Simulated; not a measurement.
Theory: DFT PBE, scalar-relativistic, plane waves, PAW. Cutoff 420 eV, Γ-centred meshes of about 0.25 Å⁻¹ or finer for metals and 0.3 Å⁻¹ for insulators (2π included), Gaussian smearing. No spin polarisation. Cell and atoms relax within the symmetry of the start, first on a coarse mesh.

One candidate of a structure search for TaC was built on the sites of a database cell of GaN (P6_3mc), with a guessed size:

```
CELL_PARAMETERS angstrom
3.23818 0.00000 0.00000
-1.61909 2.80435 0.00000
0.00000 0.00000 5.27255
ATOMIC_POSITIONS crystal
Ta 0.66667 0.33333 0.49908
Ta 0.33333 0.66667 0.99908
C 0.66667 0.33333 0.87592
C 0.33333 0.66667 0.37592
```

Question: What does it relax into?

Answer: It goes from P6_3mc at 12.0 Å³/atom to P6_3/mmc at 13.2 Å³/atom. Conventional cell: a = 3.708 Å, c = 4.423 Å. Around Ta lie 5 C at 2.14–2.21 Å and 6 Ta at 3.08 Å; C is surrounded by 5 Ta at 2.14–2.21 Å.

```cif
data_structure
_symmetry_space_group_name_H-M 'P 1'
_symmetry_Int_Tables_number 1
_cell_length_a 3.7081
_cell_length_b 3.7081
_cell_length_c 4.4229
_cell_angle_alpha 90.000
_cell_angle_beta 90.000
_cell_angle_gamma 120.000
_cell_volume 52.67
loop_
_atom_site_label
_atom_site_type_symbol
_atom_site_fract_x
_atom_site_fract_y
_atom_site_fract_z
_atom_site_occupancy
Ta1 Ta 0.66667 0.33333 0.25000 1
Ta2 Ta 0.33333 0.66667 0.75000 1
C1 C 0.66667 0.33333 0.75000 1
C2 C 0.33333 0.66667 0.25000 1
```

Question: Compare it with the best structure found for TaC at this level.

Answer: It lies 168 meV/atom above the lowest cell, into which a cell as deposited in COD also relaxes. That cell is of the rock salt type. Space group Fm-3m (No. 225), cubic, a = 4.476 Å. Ta has 6 C at 2.24 Å; around C lie 6 Ta at 2.24 Å. Counting C atoms around Ta (those within 1.25 times the shortest such distance or 1.15 times the sum of covalent radii), the guess's end has Ta 5 and the lowest cell has Ta 6. The lowest cell has 11.2 Å³/atom and no gap on its mesh; the guess's end has none either.

Spin–orbit coupling, which can matter for Ta, is left out. The guess's end is held by its symmetry and can be a saddle point. Forms with larger cells weren't tried and may lie lower. Some types were kept out of the candidates beforehand, so the set may lack a known form.

Cost: 5 of the runs behind this (PBE cell relaxation; inputs of 2 to 4 atoms) needed 16 to 40 s of wall time each (median 16 s), on one thread of Arm Neoverse V1. Launch command: `dft run input.yaml --threads 1 --pin off --max-ram 2560MiB --backend cpu --events-out ev --progress --plain --runs-dir out`. The hosts were shared, so the times are rough. The program was a development build.
